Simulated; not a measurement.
The system is Mg2Ge.

```
Ge Mg
1.0
     0.00000    3.18900    3.18900
     3.18900    0.00000    3.18900
     3.18900    3.18900    0.00000
Ge Mg
1 2
Direct
  0.00000 0.00000 0.00000
  0.75000 0.75000 0.75000
  0.25000 0.25000 0.25000
```

A run of the program on this cell left the log below. Logs are shortened: lines on timing, memory, paths and dates and some standing lists are left out, and cuts for length are marked.

```text
Warning: RAYON_NUM_THREADS=2 ignored (pool sized by the plan → 2); use --threads N
LAPW: plane waves up to 6.837 Å⁻¹, error target 2.0e-3 eV per atom; small_component_spin mean_spin; Mg in spheres of 1.287 Å, 10 of its electrons in bands, Dirac shells []; Ge in spheres of 1.475 Å, 22 of its electrons in bands, Dirac shells [] (how accurate: hamiltonian.pseudopotentials.lapw.basis_error, Limitations)
Engine: dft, x86_64-unknown-linux-gnu
Pseudopotentials: kind: all_electron
Pseudopotential: Ge, LAPW, valence charge 22, lapw/all_electron/scalar/gaussian/Ge, Koelling and Harmon's equation, gaussian nucleus
Pseudopotential: Mg, LAPW, valence charge 10, lapw/all_electron/scalar/gaussian/Mg, Koelling and Harmon's equation, gaussian nucleus
Functional definition: SPW92
  exchange = slater_x
  correlation = pw_c
Crystal: 3 atoms, lattice volume = 64.862 Å³
Basis set: ecut = 178.08976187792777 eV, 339 PW (Γ), exchange–correlation at level 2
Bands: 26, of which v1, the nominal top of the filled ones, is band 21 counted from 1 (20 counted from 0)
Symmetry: 48 space group operations
Space group: Fm-3m (ITA 225), of the structure as read, at distance tolerance 4.0e-5 Å
k-points: 20 of 343
Non-local potential: Ge, projectors of the file, none
Non-local potential: Mg, projectors of the file, none
Initial density: superposition of atomic densities (chi_scale 0.1, normalization cell, long waves kept (reshape's long-wave potential 0.00 eV rms))
Initial wavefunctions: plane waves of lowest kinetic energy (no species holds an atomic orbital)
Functional: x = slater, c = lda
iter 1 solved again at ethr=3.92e-3 eV; its pass at ethr=1.00e-1 eV (dr2=1.65e0 eV) is discarded
SCF iter   1: F=—  HF=-67897.123007 eV  |F-HF|=—  |Δ(HF+E_count)|=         —  Δρ=3.22e-2  dr2=1.65e0  ethr=3.92e-3  ⟨swp⟩=2.0  Hψ=3509  notcnv=0
preconditioner: auto → none  [insulator: Δε(μ)=1.034 eV  Ē_g=8.361 eV  σ=0.050 eV  W_gap=1.00  n_scr=14 (ndim 8)  ℏωp=13.0 eV  f_vac=0.010  D(μ)=0.00/eV (n_scr^D=0)  ε∞_Penn≈3.4]
iter 2 solved again at ethr=6.31e-5 eV; its pass at ethr=3.92e-3 eV (dr2=2.65e-2 eV) is discarded
SCF iter   2: F=—  HF=-67896.578210 eV  |F-HF|=—  |Δ(HF+E_count)|=   5.45e-1  Δρ=6.26e-3  dr2=2.65e-2  ethr=6.31e-5  ⟨swp⟩=2.1  Hψ=2671  notcnv=0
SCF iter   3: F=—  HF=-67896.557941 eV  |F-HF|=—  |Δ(HF+E_count)|=   2.03e-2  Δρ=3.30e-3  dr2=1.17e-2  ethr=6.30e-5  ⟨swp⟩=2.0  Hψ=1485  notcnv=0
SCF iter   4: F=—  HF=-67896.554155 eV  |F-HF|=—  |Δ(HF+E_count)|=   3.79e-3  Δρ=8.62e-4  dr2=3.88e-4  ethr=2.78e-5  ⟨swp⟩=2.0  Hψ=1483  notcnv=0
SCF iter   5: F=—  HF=-67896.553506 eV  |F-HF|=—  |Δ(HF+E_count)|=   6.49e-4  Δρ=9.67e-5  dr2=3.91e-6  ethr=9.25e-7  ⟨swp⟩=2.0  Hψ=1483  notcnv=0
SCF iter   6: F=—  HF=-67896.553505 eV  |F-HF|=—  |Δ(HF+E_count)|=   7.58e-7  Δρ=1.56e-5  dr2=1.19e-7  ethr=9.32e-9  ⟨swp⟩=2.2  Hψ=1489  notcnv=0
SCF iter   7: F=-67896.553505 eV  HF=-67896.553505 eV  |F-HF|=2.91e-11  |Δ(HF+E_count)|=   6.01e-8  Δρ=1.62e-6  dr2=1.13e-9  ethr=2.83e-10  ⟨swp⟩=2.7  Hψ=1505  notcnv=0
SCF 1 converged in 7 iterations: F = -67896.553505 eV  dr2 = 1.13e-9
NSCF: frozen V_eff on 85 k-points
SCF converged after 7 iterations
Free energy (F): -67896.553505 eV
Harris-Foulkes:  -67896.553505 eV  (|F-HF|=2.91e-11)
Internal energy: -67896.552723 eV  (E = F + TS)
E sigma→0 (E₀):  -67896.553114 eV
Entropy (-TS):   -0.000782 eV (-0.261 meV/atom)
Fermi energy:    7.135093 eV
--- Per-component energies (eV) ---
  E_band       = -1771.165793
  E_kinetic    = 69069.920082
  E_xc         = -2939.841343
  E_electrostatic = -134026.631462  (all electrons and nuclei)
  E_smearing   = -0.000782  (= −TS)
  E_closure    = 0.000000  (closes the sum)
  E_atoms      = -67886.928682  (free atoms, spherical and without spin; not in F)
  Σ components = -67896.553505   (vs F -67896.553505, Δ=0.00e0)
  Basis errors (estimates in eV, not in F): energy 6.9e-4 per atom: plane waves 6.8e-4 (3.9e-4 summed), levels above the bands 3.3e-46, relativity 1.1e-9, radial functions 1.1e-5, core shells 7.6e-14; eigenvalues (radial functions only) 4.8e-6; not estimated: angular momenta, meshes, grids; target (lapw.basis_error) 2.0e-3; muffin-tin radii Mg 1.287 Å, Ge 1.475 Å
--- Forces (eV/Å), atoms counted from 1 ---
  atom   1  Ge    -0.00000000     0.00000000     0.00000000
  atom   2  Mg     0.00000000    -0.00000000     0.00000000
  atom   3  Mg     0.00000000    -0.00000000     0.00000000
  max |Σ_I F_I| component: 1.73e-17 eV/Å
--- Stress (GPa, compression-positive) ---
       -2.249572       0.000000       0.000000
        0.000000      -2.249572       0.000000
        0.000000       0.000000      -2.249572
  P = ⅓ Tr σ = -2.2496 GPa (-22.496 kbar)
--- Band table (eV; the first three rows and the last of 20) ---
  k-point 0: bands = ["-154.8358", "-102.4793", "-102.4793", "-102.4793", "-68.3960", "-68.3929", "-35.8202", "-35.8202", "-35.8202", "-35.8061", "-35.8061", "-35.8061", "-16.7486", "-16.7486", "-16.7486", "-16.7306", "-16.7306", "-2.7779", "7.0162", "7.0162", "7.0162", "7.9254", "9.8231", "9.8231", "9.8231", "12.9654"]
  k-point 1: bands = ["-154.8358", "-102.4793", "-102.4793", "-102.4793", "-68.3959", "-68.3931", "-35.8196", "-35.8195", "-35.8195", "-35.8069", "-35.8068", "-35.8068", "-16.7486", "-16.7484", "-16.7484", "-16.7305", "-16.7305", "-2.6102", "5.3978", "6.8194", "6.8194", "8.5745", "10.1588", "10.1588", "10.4363", "12.2448"]
  k-point 2: bands = ["-154.8358", "-102.4793", "-102.4793", "-102.4793", "-68.3954", "-68.3935", "-35.8178", "-35.8176", "-35.8176", "-35.8090", "-35.8088", "-35.8088", "-16.7486", "-16.7480", "-16.7480", "-16.7305", "-16.7305", "-2.1559", "3.5733", "6.4985", "6.4985", "8.2296", "10.1832", "10.1832", "12.0345", "12.5605"]
  k-point 19: bands = ["-154.8358", "-102.4793", "-102.4793", "-102.4793", "-68.3945", "-68.3944", "-35.8231", "-35.8218", "-35.8153", "-35.8113", "-35.8050", "-35.8038", "-16.7486", "-16.7479", "-16.7466", "-16.7308", "-16.7299", "-1.1179", "3.1738", "3.3426", "4.7540", "8.9394", "10.6595", "11.2806", "11.4943", "14.4472"]
```

What input gives this log?

Band structure with LDA, no spin polarisation. The files as run (others can give the same):

input.yaml
```yaml
crystal:
  lattice:
    - [0.0, 3.189, 3.189]
    - [3.189, 0.0, 3.189]
    - [3.189, 3.189, 0.0]
  atoms:
    - { symbol: Ge, position: [0.0, 0.0, 0.0] }
    - { symbol: Mg, position: [0.75, 0.75, 0.75] }
    - { symbol: Mg, position: [0.25, 0.25, 0.25] }
kpoints:
  mp_grid: { grid: [7, 7, 7] }
  band_path:
    path:
      - [0.0, 0.0, 0.0]
      - [0.5, 0.0, 0.5]
      - [0.5, 0.25, 0.75]
      - [0.375, 0.375, 0.75]
      - [0.0, 0.0, 0.0]
      - [0.5, 0.5, 0.5]
      - [0.625, 0.25, 0.625]
      - [0.5, 0.25, 0.75]
    npoints: 12
scf:
  occupations: { method: fermi_dirac, width: 0.05 }
hamiltonian:
  xc: lda
  pseudopotentials: { kind: all_electron, lapw: { basis_error: 0.002 } }
output:
  forces: true
  stress: true
  eigenvalues: true
```

Potentials or basis: all-electron LAPW, scalar-relativistic.
Run with:
```console
$ dft run input.yaml --threads 2 --pin off --max-ram 8192MiB --backend cpu --events-out ev --progress --plain --runs-dir out
```

Caveat: the mesh misses the band edges, which the band path finds closer together.

Timing: a run of the LDA band structure behind this (3 atoms in its input) needed 5.8 s (wall time) on 2 threads of AMD EPYC 7R43 (Zen 3), with a peak memory of 0.3 GiB. The host was shared, so the time is rough. The program was a development build.
